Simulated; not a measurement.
Here is a calculation.

The input input.yaml:

```yaml
crystal:
  lattice:
    - [2.792869, 0.0, 0.0]
    - [0.0, 4.564683, 0.0]
    - [0.0, 0.0, 4.897808]
  atoms:
    - { symbol: Pt, position: [0.0, 0.5, 0.847096] }
    - { symbol: Pt, position: [0.5, 0.0, 0.656466] }
    - { symbol: Pt, position: [0.5, 0.5, 0.337975] }
    - { symbol: Mo, position: [0.0, 0.0, 0.158463] }
kpoints:
  mp_grid: { grid: [9, 6, 6] }
  band_path:
    path:
      - [0.0, 0.0, 0.0]
      - [0.5, 0.0, 0.0]
      - [0.5, 0.5, 0.0]
      - [0.0, 0.5, 0.0]
      - [0.0, 0.0, 0.0]
      - [0.0, 0.0, 0.5]
      - [0.5, 0.0, 0.5]
      - [0.5, 0.5, 0.5]
    npoints: 8
scf:
  occupations: { method: fermi_dirac, width: 0.05 }
hamiltonian:
  xc: r2scan
  pseudopotentials: { kind: all_electron, lapw: { basis_error: 0.002 } }
output:
  forces: true
  stress: true
  eigenvalues: true
```

Potentials or basis: all-electron LAPW, scalar-relativistic.

Run with:

```console
$ dft run input.yaml --threads 2 --pin off --max-ram 8192MiB --backend cpu --events-out ev --progress --plain --runs-dir out
```

(1) Estimate the pressure.

(2) What does it give for the largest force?

(3) What does it give for the band gap along the path?

Results:

(1) -6.4 GPa.

(2) 0.109 eV/Å.

(3) none (metal or under the smearing width).

Caveat: spin-orbit coupling is left out, which moves the levels of the heavy elements.

Timing: the r2SCAN band structure behind this (4 atoms in its input) took 4.9 min of wall time on 2 threads of Arm Neoverse V2, with a peak memory of 1.2 GiB. The host was shared, and the program was a development build.
